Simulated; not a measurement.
# FeAs2 (Lollingite) (Pnnm): band structure with BLYP

Aim: the band structure of FeAs2 (Lollingite) with BLYP.

All numbers are computed with an electronic-structure code; they aren't measurements. Logs are shortened: lines on timing, memory, paths and dates and some standing lists are left out, and cuts for length are marked.

## (1) The structure

Symmetry: Pnnm, No. 58, orthorhombic system. The conventional cell has a = 5.301 Å, b = 5.986 Å, c = 2.882 Å, α = 90.00°, β = 90.00°, γ = 90.00°. As (site symmetry m) is surrounded by 3 Fe at 2.36 to 2.39 Å and 1 As at 2.49 Å. Fe (site symmetry 2/m) has 6 As at 2.36 to 2.39 Å as nearest neighbours.

## (2) Band structure, BLYP, collinear spin, ferromagnetic start

Input file input.yaml:

```yaml
crystal:
  lattice:
    - [5.3012, 0.0, 0.0]
    - [0.0, 5.9858, 0.0]
    - [0.0, 0.0, 2.8822]
  atoms:
    - { symbol: As, position: [0.3237, 0.8624, 0.5] }
    - { symbol: As, position: [0.6763, 0.1376, 0.5] }
    - { symbol: As, position: [0.8237, 0.6376, 0.0] }
    - { symbol: As, position: [0.1763, 0.3624, 0.0] }
    - { symbol: Fe, position: [0.5, 0.5, 0.5], spin: 3.0 }
    - { symbol: Fe, position: [0.0, 0.0, 0.0], spin: 3.0 }
hamiltonian:
  xc: blyp
  pseudopotentials: { kind: paw }
magnetization:
  spin_polarized: true
kpoints:
  mp_grid: { grid: [5, 5, 9] }
  band_path:
    path:
      - [[0.0, 0.0, 0.0], [0.0, 0.0, 0.5], [0.5, 0.0, 0.5], [0.5, 0.0, 0.0], [0.0, 0.0, 0.0], [0.0, 0.5, 0.0], [0.0, 0.5, 0.5], [0.5, 0.5, 0.5], [0.5, 0.5, 0.0], [0.0, 0.5, 0.0]]
      - [[0.5, 0.0, 0.0], [0.5, 0.5, 0.0]]
      - [[0.0, 0.5, 0.5], [0.0, 0.0, 0.5]]
      - [[0.5, 0.0, 0.5], [0.5, 0.5, 0.5]]
    npoints: 14
scf:
  occupations: { method: fermi_dirac, width: 0.05 }
  n_extra_bands: 15
output:
  forces: true
  stress: true
  eigenvalues: true
  fatbands: true
```

Potentials or basis: built-in PAW.

The run is started by

```
> dft run input.yaml --threads 2 --pin off --max-ram 5632MiB --backend cpu --events-out ev --progress --plain --runs-dir out
```

The program printed:

```text
Warning: RAYON_NUM_THREADS=2 ignored (pool sized by the plan → 2); use --threads N
scf.n_extra_bands = 15 over 46 filled bands (N_el = 92.0): the run solves 61 bands
Engine: dft, x86_64-unknown-linux-gnu
Pseudopotentials: kind: paw
Pseudopotential: As, paw, valence charge 15, recommended cutoff 420 eV (normal), As.paw
Pseudopotential: Fe, paw, valence charge 16, recommended cutoff 420 eV (normal), Fe.paw
Functional definition: BLYP
  parameter beta = 0.0042
  parameter a = 0.04918
  parameter b = 0.132
  parameter c = 0.2533
  parameter d = 0.349
  exchange = b88_x(beta = beta)
  correlation = lyp_c(a = a, b = b, c = c, d = d)
Crystal: 6 atoms, lattice volume = 91.458 Å³
Basis set: ecut = 420 eV, 1781 PW (Γ), exchange–correlation on 72×90×40 points (8 copies of the dense FFT grid, shifted against one another)
Bands: 61, of which v1, the nominal top of the filled ones, is band 46 counted from 1 (45 counted from 0)
Symmetry: 8 space group operations
Space group: Pnnm (ITA 58), of the structure as read, at distance tolerance 4.5e-5 Å
Magnetic group: BNS 58.393 (UNI 491), of the structure as read, at distance tolerance 4.5e-5 Å
k-points: 45 of 225
Non-local potential: As, projectors of the file, l = 0: 2, l = 1: 2, l = 2: 3, l = 3: 1
Non-local potential: Fe, projectors of the file, l = 0: 3, l = 1: 2, l = 2: 3, l = 3: 1
PAW form: soft (Blöchl's): semilocal exchange-correlation on the pseudo side does not see the compensation charge
PAW frozen core: As, regenerated for the run's functional, and the local potential with it (the file was generated under x = pbe(κ = 0.804, μ = 0.2195149727645171), c = pbe(β = 0.06672455060314922))
PAW frozen core: Fe, regenerated for the run's functional, and the local potential with it (the file was generated under x = pbe(κ = 0.804, μ = 0.2195149727645171), c = pbe(β = 0.06672455060314922))
PAW one-centre angular grid: As, 590 points (default); XC on 64 Gauss nodes
PAW one-centre angular grid: Fe, 590 points (default); XC on 64 Gauss nodes
Initial density: superposition of atomic densities (chi_scale 0.1, normalization cell)
Starting moments: Σ|m| = 6 μB on 2 of 6 sites
Initial wavefunctions: pseudopotential atomic-orbital guess
Functional: x = b88, c = lyp
iter 1 solved again at ethr=2.13e-3 eV; its pass at ethr=3.10e-3 eV (dr2=1.96e0 eV) is discarded
SCF iter   1: F=—  HF=-28443.062634 eV  |F-HF|=—  |Δ(HF+E_count)|=         —  Δρ=1.46e-1 (↑1.46e-1 ↓1.21e-1)  dr2=1.99e0  dr2_m=1.44e1  M=0.729 μB ∫|m|=1.510 μB  β_m=0.30  ethr=2.13e-3  ⟨swp⟩=1.2  Hψ=25474  notcnv=0
Mixer restart at iter 1: flushing history
preconditioner: auto → Kerker (q_TF=auto, 2.731 Å⁻¹)  [metal: Δε(μ)=0.003 eV  Ē_g=10.022 eV  σ=0.050 eV  W_gap=0.01  n_scr=38 (ndim 8)  ℏωp=23.3 eV  f_vac=0.000  D(μ)=5.68/eV (n_scr^D=60)]
spin=Collinear: Kerker preconditioning applied to the charge; magnetization (m = ρ↑ − ρ↓) channel mixes plain (no charge-response kernel on spin).
SCF iter   2: F=—  HF=-28442.677250 eV  |F-HF|=—  |Δ(HF+E_count)|=   3.85e-1  Δρ=1.13e-1 (↑1.04e-1 ↓1.13e-1)  dr2=2.02e0  dr2_m=9.52e0  M=0.329 μB ∫|m|=0.977 μB  β_m=0.63  ethr=2.13e-3  ⟨swp⟩=2.0  Hψ=6935  notcnv=0
SCF iter   3: F=—  HF=-28444.835171 eV  |F-HF|=—  |Δ(HF+E_count)|=    2.16e0  Δρ=3.97e-2 (↑3.97e-2 ↓3.97e-2)  dr2=2.87e0  dr2_m=8.13e-3  M=0.000 μB ∫|m|=0.095 μB  β_m=0.54  ethr=2.13e-3  ⟨swp⟩=4.4  Hψ=13147  notcnv=0  defer=310
SCF iter   4: F=—  HF=-28443.903403 eV  |F-HF|=—  |Δ(HF+E_count)|=   9.32e-1  Δρ=1.62e-2 (↑1.62e-2 ↓7.80e-3)  dr2=4.82e-1  dr2_m=9.10e-2  M=-0.001 μB ∫|m|=0.020 μB  β_m=0.63  ethr=2.13e-3  ⟨swp⟩=3.0  Hψ=11805  notcnv=0  defer=634
SCF iter   5: F=—  HF=-28443.871692 eV  |F-HF|=—  |Δ(HF+E_count)|=   3.17e-2  Δρ=1.00e-2 (↑1.00e-2 ↓7.18e-3)  dr2=8.50e-2  dr2_m=4.98e-2  M=0.002 μB ∫|m|=0.068 μB  β_m=0.71  ethr=5.23e-4  ⟨swp⟩=2.2  Hψ=6728  notcnv=0  defer=627
SCF iter   6: F=—  HF=-28443.851386 eV  |F-HF|=—  |Δ(HF+E_count)|=   2.03e-2  Δρ=5.16e-3 (↑5.16e-3 ↓4.57e-3)  dr2=6.60e-2  dr2_m=8.36e-5  M=0.000 μB ∫|m|=0.005 μB  β_m=0.85  ethr=9.24e-5  ⟨swp⟩=2.0  Hψ=7416  notcnv=0  defer=627
SCF iter   7: F=—  HF=-28443.858831 eV  |F-HF|=—  |Δ(HF+E_count)|=   7.45e-3  Δρ=8.48e-4 (↑8.48e-4 ↓5.56e-4)  dr2=1.67e-3  dr2_m=2.06e-4  M=-0.000 μB ∫|m|=0.002 μB  β_m=0.93  ethr=7.17e-5  ⟨swp⟩=2.1  Hψ=7621  notcnv=0  defer=618
SCF iter   8: F=—  HF=-28443.858818 eV  |F-HF|=—  |Δ(HF+E_count)|=   1.28e-5  Δρ=6.12e-4 (↑6.12e-4 ↓2.36e-4)  dr2=3.68e-4  dr2_m=1.04e-4  M=-0.000 μB ∫|m|=0.002 μB  β_m=0.96  ethr=1.82e-6  ⟨swp⟩=2.5  Hψ=8402  notcnv=0  defer=616
SCF iter   9: F=—  HF=-28443.858807 eV  |F-HF|=—  |Δ(HF+E_count)|=   1.08e-5  Δρ=8.65e-5 (↑8.22e-5 ↓8.65e-5)  dr2=7.54e-6  dr2_m=4.61e-6  M=-0.000 μB ∫|m|=0.001 μB  β_m=0.79  ethr=4.00e-7  ⟨swp⟩=3.0  Hψ=9305  notcnv=0  defer=616
SCF iter  10: F=—  HF=-28443.858803 eV  |F-HF|=—  |Δ(HF+E_count)|=   4.65e-6  Δρ=2.51e-5 (↑2.44e-5 ↓2.51e-5)  dr2=1.47e-6  dr2_m=9.05e-8  M=-0.000 μB ∫|m|=0.000 μB  β_m=0.89  ethr=8.19e-9  ⟨swp⟩=2.0  Hψ=8796  notcnv=0  defer=616
SCF iter  11: F=—  HF=-28443.858804 eV  |F-HF|=—  |Δ(HF+E_count)|=   1.28e-6  Δρ=2.01e-5 (↑2.01e-5 ↓1.98e-5)  dr2=1.50e-6  dr2_m=1.03e-9  M=-0.000 μB ∫|m|=0.000 μB  β_m=0.95  ethr=1.59e-9  ⟨swp⟩=2.1  Hψ=7532  notcnv=0  defer=616
SCF iter  12: F=—  HF=-28443.858804 eV  |F-HF|=—  |Δ(HF+E_count)|=   7.32e-8  Δρ=2.01e-6 (↑2.01e-6 ↓1.85e-6)  dr2=1.61e-8  dr2_m=2.03e-10  M=0.000 μB ∫|m|=0.000 μB  β_m=0.97  ethr=1.59e-9  ⟨swp⟩=2.0  Hψ=6476  notcnv=0  defer=616
SCF iter  13: F=-28443.858804 eV  HF=-28443.858804 eV  |F-HF|=7.42e-8  |Δ(HF+E_count)|=   1.31e-8  Δρ=4.49e-6 (↑4.49e-6 ↓4.34e-6)  dr2=7.74e-8  dr2_m=6.05e-12  M=0.000 μB ∫|m|=0.000 μB  ethr=1.75e-11  ⟨swp⟩=7.6  Hψ=23472  notcnv=0
SCF 1 converged in 13 iterations: F = -28443.858804 eV  dr2 = 7.74e-8
WARN: the starting moments were not kept: the SCF closed with an absolute magnetisation of 4.1e-6 μB, where they sum to 6 μB in size (2 sites). That is at most 0.1 of that sum. Measured as dr2_m measures the in/out step, that magnetisation stands 5.3e-12 eV from none, at or under the dr2_threshold of 1.0e-7 eV: it is no larger than a step whose dr2_m would equal this threshold. The system may hold no moment; this SCF shows only that its start led to no more than that. To try another start: raise the starting moments (crystal.atoms[].spin, magnetization.per_species, magnetization.initial_magnetization, or on a non-collinear deck that types none of these the spinor_matrix: blocks that start its atoms; where the total moment is fixed, keep their sum and leave initial_magnetization as it is; typed ones take the place of any that the run laid by itself, positive ones on a crystal's lanthanoids without a Hubbard term where scf.initial_density.shell_occupations: [] is typed) or, if the notice of its spin-set hold's release reads "site moments contracting" or "site moments show no strong build", lengthen the hold (scf.mixing.spin_hold: { on: { confirm: 4 } }). Each may lead to a state that holds a moment. A second SCF, from the converged charge density, with the starting moments and any scf.initial_density.shell_occupations laid on it anew, would have followed, and was not run: the deck does not ask for one (magnetization.retry_lost_moments is false, the default). To let it run, set magnetization.retry_lost_moments: true and run the deck again, where that key's refused combinations let it; where memory then withholds it, that run's warning says so.
NSCF: frozen V_eff on 172 k-points
SCF converged after 13 iterations
Magnetization: 0.0000 μB (46.0000 up, 46.0000 down)
Absolute magnetization: 0.0000 μB (∫|ρ↑−ρ↓|, with the PAW one-centre terms)
Spin contamination: 0.0000 ħ² per cell (⟨S²⟩ above its minimum at these occupations)
Per-site moments (μB) at R_I (Å): [(-2.1963484339937398e-7, 0.9743336136840444), (-2.196348432835063e-7, 0.9743336136840441), (-2.196348432754249e-7, 0.9743336136840444), (-2.1963484340439405e-7, 0.9743336136840441), (9.991407112235746e-7, 0.9743336136840441), (9.99140711648636e-7, 0.9743336136840441)]
Free energy (F): -28443.858804 eV
Harris-Foulkes:  -28443.858804 eV  (|F-HF|=7.42e-8)
Internal energy: -28443.857142 eV  (E = F + TS)
E sigma→0 (E₀):  -28443.857973 eV
Entropy (-TS):   -0.001662 eV (-0.277 meV/atom)
Fermi energy:    15.186922 eV
--- Per-component energies (eV) ---
  E_band       = -1159.313824
  E_kinetic    = 1133.881898
  E_local      = -10514.303371  (includes V_loc(G=0)·N_el)
  E_nonlocal   = -2263.411864
  E_hartree    = 5382.096339
  E_xc         = -549.784485
  E_vxc        = -615.640753  (∫ρ·V_xc dr)
  E_paw        = -10141.262916  (= ΣΔE_a)
  E_vpaw       = 335.942780  (= ΣTr[D̂ρ^β])
  E_aug_tail   = 0.001617  (compensation charges beyond the density's cutoff)
  E_ewald      = -11491.876738
  E_core_change = 0.802377  (= ΣΔE_core)
  E_smearing   = -0.001662  (= −TS)
  E_closure    = 0.000000  (closes the sum)
  Σ components = -28443.858804   (vs F -28443.858804, Δ=0.00e0)
--- Forces (eV/Å), atoms counted from 1 ---
  atom   1  As    -0.19717711    -0.04072148     0.00000000
  atom   2  As     0.19717711     0.04072148     0.00000000
  atom   3  As    -0.19717711     0.04072148     0.00000000
  atom   4  As     0.19717711    -0.04072148     0.00000000
  atom   5  Fe     0.00000000     0.00000000     0.00000000
  atom   6  Fe     0.00000000     0.00000000     0.00000000
  max |Σ_I F_I| component: 0.00e0 eV/Å
--- Stress (GPa, compression-positive) ---
        8.338722       0.000000       0.000000
        0.000000       9.324448       0.000000
        0.000000       0.000000       9.436002
  P = ⅓ Tr σ = 9.0331 GPa (90.331 kbar)
--- Band table (eV; the first three rows and the last of 90) ---
  k-point 0 ↑: bands = ["-71.1598", "-71.1597", "-37.4989", "-37.4988", "-37.4338", "-37.4335", "-37.0963", "-37.0959", "-20.5283", "-20.5254", "-20.4761", "-20.4700", "-20.4695", "-20.4688", "-20.4438", "-20.4404", "-20.3932", "-20.3902", "-20.3901", "-20.3855", "-20.3828", "-20.3803", "-20.3782", "-20.3756", "-20.3512", "-20.3449", "-20.3297", "-20.3237", "0.6820", "3.1306", "4.1402", "4.6015", "8.9356", "9.8521", "11.1361", "11.5748", "11.9551", "12.3957", "13.4956", "13.8406", "13.9426", "13.9551", "14.4473", "14.7844", "14.8393", "14.8619", "16.6791", "17.4788", "19.2135", "19.6666", "19.7189", "19.9862", "21.3464", "21.6393", "21.6452", "23.7846", "24.0181", "26.2584", "26.3043", "26.9437", "27.0235"]
  k-point 1 ↑: bands = ["-71.1592", "-71.1591", "-37.5057", "-37.5056", "-37.4331", "-37.4328", "-37.0956", "-37.0953", "-20.5236", "-20.5208", "-20.4780", "-20.4723", "-20.4635", "-20.4628", "-20.4452", "-20.4420", "-20.3948", "-20.3920", "-20.3919", "-20.3877", "-20.3826", "-20.3785", "-20.3781", "-20.3740", "-20.3508", "-20.3448", "-20.3292", "-20.3237", "0.8859", "3.3007", "4.3117", "4.7599", "9.1624", "10.0302", "11.1701", "11.7565", "12.0044", "12.4778", "13.3116", "13.8181", "13.9265", "13.9270", "14.4361", "14.6170", "14.7618", "14.7926", "16.1940", "16.7993", "18.2318", "19.0281", "19.9276", "20.0934", "20.1258", "20.1730", "21.9577", "23.6737", "25.5684", "26.3563", "26.6622", "26.8282", "27.1871"]
  k-point 2 ↑: bands = ["-71.1579", "-71.1578", "-37.5228", "-37.5228", "-37.4311", "-37.4309", "-37.0941", "-37.0938", "-20.5119", "-20.5097", "-20.4829", "-20.4782", "-20.4489", "-20.4482", "-20.4473", "-20.4461", "-20.3987", "-20.3966", "-20.3965", "-20.3933", "-20.3818", "-20.3781", "-20.3733", "-20.3697", "-20.3496", "-20.3446", "-20.3281", "-20.3237", "1.4864", "3.7726", "4.8076", "5.2122", "9.8162", "10.5281", "11.2018", "12.0978", "12.1041", "12.1792", "12.6923", "13.4654", "13.5675", "13.9109", "14.3376", "14.3941", "14.4742", "14.6656", "15.3626", "16.3623", "16.7310", "17.7010", "17.9058", "19.7673", "19.8443", "20.3323", "22.2743", "22.7596", "24.6025", "25.0187", "25.7621", "26.0387", "26.0497"]
  k-point 44 ↓: bands = ["-71.1553", "-71.1553", "-37.5550", "-37.5550", "-37.4275", "-37.4275", "-37.0910", "-37.0910", "-20.4930", "-20.4927", "-20.4882", "-20.4878", "-20.4558", "-20.4557", "-20.4206", "-20.4204", "-20.4070", "-20.4067", "-20.4025", "-20.4024", "-20.3794", "-20.3792", "-20.3597", "-20.3596", "-20.3454", "-20.3452", "-20.3259", "-20.3258", "4.1545", "4.2554", "6.0878", "6.1224", "9.3281", "9.5396", "10.1441", "10.2786", "12.2073", "12.3328", "12.6502", "12.7463", "13.4781", "13.7769", "14.2065", "14.2407", "14.7746", "14.8568", "15.6406", "15.7078", "17.2088", "17.3625", "18.1643", "18.4833", "19.1195", "19.4919", "21.3263", "21.7172", "22.3745", "22.6343", "23.0998", "23.9213", "24.0849"]
```

Wall time 20 s (2 threads of AMD EPYC 9R45 (Zen 5), shared host); peak memory 1 GiB.

Results:

| Quantity | Value |
| --- | --- |
| Free energy | -28443.8588 eV |
| Pressure | 9.0 GPa |
| Largest force | 0.201 eV/Å |
| Band gap on the k mesh | 0.36 eV, indirect (least direct gap 0.55 eV) |
| Band gap along the path | 0.33 eV, indirect (least direct gap 0.61 eV) |
| Net moment | 0.00 μB per cell |
| Absolute moment | 0.00 μB per cell |

Forces in eV/Å, atoms in the order of the input:
```
As  -0.197 -0.041  0.000
As   0.197  0.041  0.000
As  -0.197  0.041  0.000
As   0.197 -0.041  0.000
Fe   0.000  0.000  0.000
Fe   0.000  0.000  0.000
```

Levels at the corners of the path, in eV from the valence-band top:
Spin up:
| point | band 43 | band 44 | band 45 | band 46 | band 47 | band 48 | band 49 | band 50 |
| --- | --- | --- | --- | --- | --- | --- | --- | --- |
| Γ | -0.54 | -0.20 | -0.15 | -0.12 | 1.69 | 2.49 | 4.23 | 4.68 |
| X | -0.90 | -0.90 | -0.30 | -0.30 | 0.64 | 0.64 | 2.00 | 2.00 |
| S | -0.87 | -0.87 | -0.43 | -0.43 | 0.90 | 0.90 | 1.82 | 1.82 |
| Y | -0.57 | -0.57 | -0.21 | -0.21 | 3.25 | 3.25 | 3.66 | 3.66 |
| Γ | -0.54 | -0.20 | -0.15 | -0.12 | 1.69 | 2.49 | 4.23 | 4.68 |
| Z | -0.25 | -0.25 | -0.21 | -0.21 | 2.52 | 2.52 | 2.99 | 2.99 |
| U | -0.89 | -0.89 | -0.34 | -0.34 | 0.61 | 0.61 | 0.94 | 0.94 |
| R | -0.77 | -0.77 | -0.04 | -0.04 | 0.68 | 0.68 | 2.57 | 2.57 |
| T | -0.96 | -0.96 | -0.16 | -0.16 | 1.44 | 1.44 | 4.43 | 4.43 |
| Z | -0.25 | -0.25 | -0.21 | -0.21 | 2.52 | 2.52 | 2.99 | 2.99 |
| Y | -0.57 | -0.57 | -0.21 | -0.21 | 3.25 | 3.25 | 3.66 | 3.66 |
| T | -0.96 | -0.96 | -0.16 | -0.16 | 1.44 | 1.44 | 4.43 | 4.43 |
| U | -0.89 | -0.89 | -0.34 | -0.34 | 0.61 | 0.61 | 0.94 | 0.94 |
| X | -0.90 | -0.90 | -0.30 | -0.30 | 0.64 | 0.64 | 2.00 | 2.00 |
| S | -0.87 | -0.87 | -0.43 | -0.43 | 0.90 | 0.90 | 1.82 | 1.82 |
| R | -0.77 | -0.77 | -0.04 | -0.04 | 0.68 | 0.68 | 2.57 | 2.57 |
Spin down:
| point | band 44 | band 45 | band 46 | band 47 | band 48 | band 49 |
| --- | --- | --- | --- | --- | --- | --- |
| Γ | -0.20 | -0.15 | -0.12 | 1.69 | 2.49 | 4.23 |
| X | -0.90 | -0.30 | -0.30 | 0.64 | 0.64 | 2.00 |
| S | -0.87 | -0.43 | -0.43 | 0.90 | 0.90 | 1.82 |
| Y | -0.57 | -0.21 | -0.21 | 3.25 | 3.25 | 3.66 |
| Γ | -0.20 | -0.15 | -0.12 | 1.69 | 2.49 | 4.23 |
| Z | -0.25 | -0.21 | -0.21 | 2.52 | 2.52 | 2.99 |
| U | -0.89 | -0.34 | -0.34 | 0.61 | 0.61 | 0.94 |
| R | -0.77 | -0.04 | -0.04 | 0.68 | 0.68 | 2.57 |
| T | -0.96 | -0.16 | -0.16 | 1.44 | 1.44 | 4.43 |
| Z | -0.25 | -0.21 | -0.21 | 2.52 | 2.52 | 2.99 |
| Y | -0.57 | -0.21 | -0.21 | 3.25 | 3.25 | 3.66 |
| T | -0.96 | -0.16 | -0.16 | 1.44 | 1.44 | 4.43 |
| U | -0.89 | -0.34 | -0.34 | 0.61 | 0.61 | 0.94 |
| X | -0.90 | -0.30 | -0.30 | 0.64 | 0.64 | 2.00 |
| S | -0.87 | -0.43 | -0.43 | 0.90 | 0.90 | 1.82 |
| R | -0.77 | -0.04 | -0.04 | 0.68 | 0.68 | 2.57 |

Caveat: the starting moments collapsed, and a magnetic state may lie lower; the PAW data sets come from PBE, with cores solved anew for the run's functional, which leaves a small shift of forces and pressure; the starting moments weren't kept. A hybrid or GW would open this gap; BLYP tends to underestimate it.
